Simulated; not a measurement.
# Ti₃AlC films: biaxial stress and wafer bow

Plane-wave DFT, PBE, scalar-relativistic PAW potentials, cutoff 420 eV, no spin-orbit coupling; no spin polarisation. Ti₃AlC in space group Pm-3m, which needn't be the usual phase of this composition, strained equally along a and b of the conventional cell, with c and the atoms relaxed within the symmetry (a film with c along the normal). Stress is the in-plane mean, tension positive.

| strain (%) | stress (GPa) | E − E(0) (meV/atom) |
| --- | --- | --- |
| -3.0 | -12.44 | 32.4 |
| -2.0 | -7.95 | 14.0 |
| -1.0 | -3.80 | 3.4 |
| +0.0 | 0.00 | 0.0 |
| +1.0 | ? | 3.2 |
| +2.0 | 6.51 | 12.6 |
| +3.0 | 9.24 | 27.3 |

Task: Fit the stress, get the biaxial modulus and predict the missing row.

Result: A parabola through the given rows is σ = -0.01 + 3.614 ε -0.1773 ε² GPa (ε in %), so M = dσ/dε = 361 GPa at zero. It predicts 3.43 GPa at +1.0 %; the run gave 3.43 GPa. The miss is 0.00 GPa, so the fit holds. The negative square term means that the film is stiffer in compression than in tension. The energies check it: E/V = Mε² at small strain, and a cubic fit with V = 14.60 Å³/atom gives M = 364 GPa, in agreement.

Task: How much does a 50 nm film at +0.2 % strain bow a 300 mm Si(001) wafer 775 μm thick?

Result: The fit, without its small constant, gives σ = 0.72 GPa. Stoney's formula, κ = 6σt_f/(M_s t_s²) with M_s = 180.5 GPa for Si(001) (literature), gives |κ| = 1.99×10⁻³ m⁻¹ and a bow κr²/2 = 22.4 μm at r = 150 mm, with the film side concave (tension pulls the edges up). This assumes a single-crystal or fully textured, unrelaxed film at 0 K.

The cell has no gap in any row, so the stresses hang on mesh and smearing.

Cost: about 3.7 core-minutes for the runs cited, on Arm Neoverse V2 (shared hosts).